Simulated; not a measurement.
The cell is COD entry 1535971, as deposited and not checked against the literature; nothing was relaxed. Its inner coordinates are ideal values, not refined ones.

TiBr2: DFT, PBE, PAW with the program's default frozen-core files, scalar-relativistic.

```yaml
crystal:
  lattice:
    - [3.6290016496, 0.0, 0.0]
    - [-1.8145008248, 3.142807619, 0.0]
    - [0.0, 0.0, 6.492]
  atoms:
    - { symbol: Ti, position: [0.0, 0.0, 0.0] }
    - { symbol: Br, position: [0.3333333333, 0.6666666667, 0.25] }
    - { symbol: Br, position: [0.6666666667, 0.3333333333, 0.75] }
kpoints:
  mp_grid: { grid: [10, 10, 5] }
  band_path:
    path:
      - [0.0, 0.0, 0.0]
      - [0.5, 0.0, 0.0]
      - [0.3333333333, 0.3333333333, 0.0]
      - [0.0, 0.0, 0.0]
      - [0.0, 0.0, 0.5]
      - [0.5, 0.0, 0.5]
      - [0.3333333333, 0.3333333333, 0.5]
      - [0.0, 0.0, 0.5]
      - [0.5, 0.0, 0.5]
    npoints: 8
scf:
  occupations: { method: fermi_dirac, width: 0.03 }
hamiltonian:
  xc: pbe
  pseudopotentials: { kind: paw }
output:
  forces: true
  stress: true
  eigenvalues: true
  efg: { contact_densities: true }
  populations: true
  bader: true
  dos: { projected: true, de: 0.2, e_range: [-14, 8] }
```

Output:

```
Engine: dft
Pseudopotentials: kind: paw
Pseudopotential: Ti, paw, valence charge 12, recommended cutoff 420 eV (normal)
Pseudopotential: Br, paw, valence charge 7, recommended cutoff 420 eV (normal)
Functional definition: PBE
  parameter kappa = 0.804
  parameter beta = 0.06672455060314922
  exchange = pbe_x(kappa = kappa, mu = beta*pi^2/3)
  correlation = pbe_c(beta = beta)
Crystal: 3 atoms, lattice volume = 74.043 Å³
Basis set: ecut = 420 eV, 1449 PW (Γ), exchange–correlation on 50×50×90 points (8 copies of the dense FFT grid, shifted against one another)
Bands: 17, of which v1, the nominal top of the filled ones, is band 13 counted from 1 (12 counted from 0)
Symmetry: 12 space group operations
Space group: P-3m1 (ITA 164), of the structure as read, at distance tolerance 4.2e-5 Å
k-points: 58 of 500
Non-local potential: Ti, projectors of the file, l = 0: 3, l = 1: 2, l = 2: 3, l = 3: 1
Non-local potential: Br, projectors of the file, l = 0: 2, l = 1: 2, l = 2: 2
PAW form: soft (Blöchl's): semilocal exchange-correlation on the pseudo side does not see the compensation charge
PAW one-centre angular grid: Ti, 590 points (default); XC on 64 Gauss nodes
PAW one-centre angular grid: Br, 110 points (default); XC on 64 Gauss nodes
Initial density: superposition of atomic densities (neutral atoms: chi_scale 0, normalization atom), corrected by the library's trained network
Initial wavefunctions: pseudopotential atomic-orbital guess
Functional: x = pbe(κ = 0.804, μ = 0.2195149727645171), c = pbe(β = 0.06672455060314922)
SCF iter   1: F=—  HF=-8069.081314 eV  |F-HF|=—  |Δ(HF+E_count)|=         —  Δρ=2.19e-3  dr2=7.46e-3  ethr=1.77e-3  ⟨swp⟩=6.2  Hψ=5348  notcnv=0
preconditioner: auto → LDOS  [metal: Δε(μ)=0.021 eV  Ē_g=8.218 eV  σ=0.030 eV  W_gap=0.17  n_scr=22 (ndim 8)  ℏωp=18.3 eV  f_vac=0.027  D(μ)=3.21/eV (n_scr^D=34)  β→1.0]
SCF iter   2: F=—  HF=-8069.081633 eV  |F-HF|=—  |Δ(HF+E_count)|=   3.19e-4  Δρ=9.98e-4  dr2=8.65e-4  ethr=2.87e-5  ⟨swp⟩=2.1  Hψ=2013  notcnv=0
SCF iter   3: F=—  HF=-8069.081466 eV  |F-HF|=—  |Δ(HF+E_count)|=   1.66e-4  Δρ=3.73e-4  dr2=2.93e-4  ethr=3.33e-6  ⟨swp⟩=2.4  Hψ=1709  notcnv=0
SCF iter   4: F=—  HF=-8069.081425 eV  |F-HF|=—  |Δ(HF+E_count)|=   4.14e-5  Δρ=1.95e-4  dr2=6.01e-5  ethr=1.13e-6  ⟨swp⟩=2.0  Hψ=1329  notcnv=0
SCF iter   5: F=—  HF=-8069.081412 eV  |F-HF|=—  |Δ(HF+E_count)|=   1.32e-5  Δρ=6.09e-5  dr2=4.78e-6  ethr=2.31e-7  ⟨swp⟩=2.0  Hψ=1073  notcnv=0
SCF iter   6: F=—  HF=-8069.081411 eV  |F-HF|=—  |Δ(HF+E_count)|=   3.60e-7  Δρ=2.07e-5  dr2=1.98e-7  ethr=1.84e-8  ⟨swp⟩=2.1  Hψ=1422  notcnv=0
SCF iter   7: F=-8069.081411 eV  HF=-8069.081411 eV  |F-HF|=7.88e-9  |Δ(HF+E_count)|=   3.25e-8  Δρ=3.74e-6  dr2=6.53e-9  ethr=3.85e-10  ⟨swp⟩=5.9  Hψ=4584  notcnv=0
SCF 1 converged in 7 iterations: F = -8069.081411 eV  dr2 = 6.53e-9
  greatest PAW one-centre occupation: 0.999 electrons in one spin orbital (limit 2), on the Ti atom at site 0 (counted from 0), in its partial waves of l = 0
NSCF: frozen V_eff on 65 k-points
SCF converged after 7 iterations
Free energy (F): -8069.081411 eV
Harris-Foulkes:  -8069.081411 eV  (|F-HF|=7.88e-9)
Internal energy: -8069.071685 eV  (E = F + TS)
E sigma→0 (E₀):  -8069.076548 eV
Entropy (-TS):   -0.009726 eV (-3.242 meV/atom)
Fermi energy:    8.024417 eV
--- Per-component energies (eV) ---
  E_band       = -240.829120
  E_kinetic    = 538.714234
  E_local      = -1879.378354  (includes V_loc(G=0)·N_el)
  E_nonlocal   = 151.262092
  E_hartree    = 736.130717
  E_xc         = -625.757981
  E_vxc        = -328.323358  (∫ρ·V_xc dr)
  E_paw        = -5541.971146  (= ΣΔE_a)
  E_vpaw       = -195.363614  (= ΣTr[D̂ρ^β])
  E_aug_tail   = 0.000129  (compensation charges beyond the density's cutoff)
  E_ewald      = -1448.071377
  E_smearing   = -0.009726  (= −TS)
  E_closure    = -0.000000  (closes the sum)
  Σ components = -8069.081411   (vs F -8069.081411, Δ=0.00e0)
--- Forces (eV/Å), atoms counted from 1 ---
  atom   1  Ti    -0.00000000    -0.00000000     0.00000000
  atom   2  Br     0.00000000     0.00000000    -0.10818974
  atom   3  Br     0.00000000    -0.00000000     0.10818974
  max |Σ_I F_I| component: 1.16e-18 eV/Å
--- Stress (GPa, compression-positive) ---
       -1.945254       0.000000       0.000000
       -0.000000      -1.945254      -0.000000
        0.000000      -0.000000       0.894792
  P = ⅓ Tr σ = -0.9986 GPa (-9.986 kbar)
--- PAW observables at the nuclei: V_zz in 10²¹ V/m², potentials from the cell's mean, atoms counted from 1 ---
  atom   1  Ti V_zz =    -1.494833   η = 0.0000   by run symmetry: allowed
            electrostatic potential = -2525.823644 V   contact ρ = 56776.421042 e/Å³
  atom   2  Br V_zz =    +1.865829   η = 0.0000   by run symmetry: allowed
            electrostatic potential = -4907.826975 V   contact ρ = 293242.264512 e/Å³
  atom   3  Br V_zz =    +1.865829   η = 0.0000   by run symmetry: allowed
            electrostatic potential = -4907.826975 V   contact ρ = 293242.264512 e/Å³
--- Band table (eV; the first three rows and the last of 58) ---
  k-point 0: bands = ["-49.7536", "-26.0407", "-26.0407", "-26.0113", "-9.4169", "-8.7983", "0.9445", "3.7022", "3.7022", "4.3055", "4.8593", "4.8593", "7.8408", "7.9764", "7.9764", "9.3746", "9.3746"]
  k-point 1: bands = ["-49.7536", "-26.0407", "-26.0407", "-26.0113", "-9.3745", "-8.8512", "1.1525", "3.7198", "3.7198", "3.8676", "4.8277", "4.8277", "7.9438", "7.9732", "7.9732", "9.4131", "9.4131"]
  k-point 2: bands = ["-49.7536", "-26.0407", "-26.0407", "-26.0113", "-9.2788", "-8.9638", "1.6603", "3.0568", "3.7501", "3.7501", "4.7750", "4.7750", "7.9679", "7.9679", "8.0426", "9.4760", "9.4760"]
  k-point 57: bands = ["-49.7479", "-26.0940", "-26.0808", "-25.9939", "-8.5383", "-8.5202", "1.6809", "1.8527", "2.2710", "2.6918", "3.2250", "3.2941", "8.2732", "8.3474", "8.7789", "9.6731", "9.9746"]
--- Löwdin populations: 3 sites ---
  site symbol       q [e]
     0     Ti     11.4839
     1     Br      7.1730
     2     Br      7.1730
  spilling = 0.006548 (of n_electrons = 26.000000)
--- Bader charges: 3 sites ---
  site symbol  charge [e]  shift [e]
     0     Ti      1.3968     0.0004
     1     Br     -0.6984     0.0002
     2     Br     -0.6984     0.0002
  estimated error of the sums over rays = 2.3e-4 e
```

populations.tsv:

```
# site	symbol	l	j	q
# orbitals = lowdin
# n_electrons = 26.000000
# spilling = 0.006548
0	Ti	0_3S	-	1.976044
0	Ti	0_4S	-	0.534773
0	Ti	1_3P	-	5.999002
0	Ti	2_3D	-	2.974043
1	Br	0_4S	-	1.867984
1	Br	1_4P	-	5.304968
2	Br	0_4S	-	1.867984
2	Br	1_4P	-	5.304968
```

bader_charges.tsv:

```
# site	symbol	x_ang	y_ang	z_ang	partial_charge_e	electrons	volume_ang3	relative_density_drop	shared_charge_e	partial_wave_shift_e
# quadrature_error_electrons = 2.3e-4
0	Ti	0.0000	0.0000	0.0000	1.39682	20.60318	11.91	-	1.39682	0.00035
1	Br	0.0000	2.0952	1.6230	-0.69842	35.69842	31.07	-	-0.69842	0.00018
2	Br	1.8145	1.0476	4.8690	-0.69840	35.69840	31.07	-	-0.69840	0.00018
```

Time and hardware: the run behind this (3 atoms in its input) took 22 s on one thread (processor not recorded). The program was a development build.
